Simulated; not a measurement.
A plane-wave DFT run (scalar-relativistic PAW potentials unless the input names others): input and command.

```yaml
crystal:
  lattice:
    - [3.9516075674, 0.0, 0.0]
    - [0.0, 3.9516075674, 0.0]
    - [0.0, 0.0, 9.8376961738]
  atoms:
    - { symbol: Bi, position: [0.0, 0.5, 0.1286995314] }
    - { symbol: Bi, position: [0.5, 0.0, 0.8713004686] }
    - { symbol: Br, position: [0.0, 0.5, 0.7068190665] }
    - { symbol: Br, position: [0.5, 0.0, 0.2931809335] }
    - { symbol: O, position: [0.0, 0.0, 0.0] }
    - { symbol: O, position: [0.5, 0.5, 0.0] }
basis:
  ecutwfc: 420
kpoints:
  mp_grid: { grid: [8, 7, 5] }
hamiltonian:
  xc: pbe
scf:
  occupations: { method: gaussian, width: 0.02 }
  max_iter: 50
output:
  forces: true
  eigenvalues: true
  stress: true
```

```bash
dft run input.yaml --threads 1 --pin off --max-ram 2560MiB --backend cpu --events-out ev --progress --plain --runs-dir out
```

Abridged log:
```
Warning: crystal.symmetry: narrowed to the stabiliser of the k-point mesh — unitary ops 16 → 8; excluded 8 operations that carry a point of the 8×7×5 mesh (shift [0, 0, 0]) off the mesh (the run samples exactly the mesh kpoints.mp_grid names, as under crystal.symmetry.detect: false, and its converged state has the mesh's symmetry, not the crystal's; ε∞, the Born charges and the force constants of a linear response (`dielectric:` by the response, `phonons.method: dfpt`) are averaged over those of the crystal's operations that the state keeps within a tolerance, where `mesh_tensors`, `unaveraged ...
Basis set: ecut = 420 eV, 3017 PW (Γ), exchange–correlation on 54×54×144 points (8 copies of the dense FFT grid, shifted against one another)
Bands: 34, of which v1, the nominal top of the filled ones, is band 28 counted from 1 (27 counted from 0)
Symmetry: 8 space group operations
k-points: 60 of 280
SCF iter   1: F=—  HF=-31496.141134 eV  |F-HF|=—  |Δ(HF+E_count)|=         —  Δρ=1.31e-3  dr2=1.80e-3  ethr=1.77e-3  ⟨swp⟩=7.5  Hψ=9835  notcnv=0
SCF iter   2: F=—  HF=-31496.141347 eV  |F-HF|=—  |Δ(HF+E_count)|=   2.13e-4  Δρ=6.69e-4  dr2=6.13e-4  ethr=3.22e-6  ⟨swp⟩=3.0  Hψ=5146  notcnv=0  defer=42
SCF iter   3: F=—  HF=-31496.141934 eV  |F-HF|=—  |Δ(HF+E_count)|=   5.87e-4  Δρ=4.92e-4  dr2=8.22e-4  ethr=1.09e-6  ⟨swp⟩=2.0  Hψ=3817  notcnv=0  defer=16
automatic band count: iteration 3 solves 33 bands in place of 34: the levels show a gap, and the empty bands left out lie too high to hold charge; the band table lists the bands solved (type scf.n_extra_bands for more)
SCF iter   4: F=—  HF=-31496.141807 eV  |F-HF|=—  |Δ(HF+E_count)|=   1.27e-4  Δρ=1.27e-4  dr2=3.43e-5  ethr=1.09e-6  ⟨swp⟩=2.0  Hψ=2595  notcnv=0  defer=16
SCF iter   5: F=—  HF=-31496.141785 eV  |F-HF|=—  |Δ(HF+E_count)|=   2.18e-5  Δρ=8.80e-5  dr2=2.14e-5  ethr=6.13e-8  ⟨swp⟩=2.6  Hψ=2707  notcnv=0  defer=16
SCF iter   6: F=—  HF=-31496.141786 eV  |F-HF|=—  |Δ(HF+E_count)|=   3.05e-7  Δρ=2.43e-5  dr2=9.61e-7  ethr=3.82e-8  ⟨swp⟩=2.0  Hψ=2668  notcnv=0  defer=16
SCF iter   7: F=—  HF=-31496.141786 eV  |F-HF|=—  |Δ(HF+E_count)|=   5.40e-7  Δρ=6.74e-6  dr2=1.40e-7  ethr=1.72e-9  ⟨swp⟩=2.6  Hψ=2791  notcnv=0  defer=16
SCF iter   8: F=-31496.141786 eV  HF=-31496.141786 eV  |F-HF|=6.18e-10  |Δ(HF+E_count)|=   5.93e-8  Δρ=1.30e-6  dr2=4.98e-9  ethr=1.79e-10  ⟨swp⟩=8.0  Hψ=8230  notcnv=0
SCF 1 converged in 8 iterations: F = -31496.141786 eV  dr2 = 4.98e-9
SCF converged after 8 iterations
Free energy (F): -31496.141786 eV
Harris-Foulkes:  -31496.141786 eV  (|F-HF|=6.18e-10)
Internal energy: -31496.141786 eV  (E = F + TS)
E sigma→0 (E₀):  -31496.141786 eV
Fermi energy:    5.745175 eV
--- Forces (eV/Å), atoms counted from 1 ---
  atom   1  Bi     0.00000000     0.00000000     0.00426159
  atom   2  Bi     0.00000000     0.00000000    -0.00426159
  atom   3  Br     0.00000000     0.00000000     0.00826455
  atom   4  Br     0.00000000     0.00000000    -0.00826455
  atom   5  O      0.00000000     0.00000000    -0.00009887
  atom   6  O      0.00000000     0.00000000     0.00009887
--- Stress (GPa, compression-positive) ---
       -0.179113       0.000000       0.000000
        0.000000      -0.178547       0.000000
        0.000000       0.000000      -0.103094
  P = ⅓ Tr σ = -0.1536 GPa (-1.536 kbar)
```

One setting here is unusual or wrong in general: a mesh that breaks the symmetry (kpoints.mp_grid.grid: [8, 8, 4] → [8, 7, 5]). For this cell it did little harm to the result: the run converged in 8 SCF iterations with an energy at zero smearing 0.02 meV/atom above the reference's, pressure -0.15 GPa, largest force 0.008 eV/Å, gap on the mesh 2.38 eV. The program drops the symmetry operations that the mesh breaks, which leaves more k-points to solve, 60 here. A reference run on usual settings, whose relaxation ended at this geometry, converged, and the end of its own relaxation has pressure -0.15 GPa, largest force 0.008 eV/Å, gap on the mesh 2.38 eV.

The run took 9.4 s on 1 thread of AMD EPYC 9R14 (Zen 4), on a shared host, peak memory 0.58 GiB.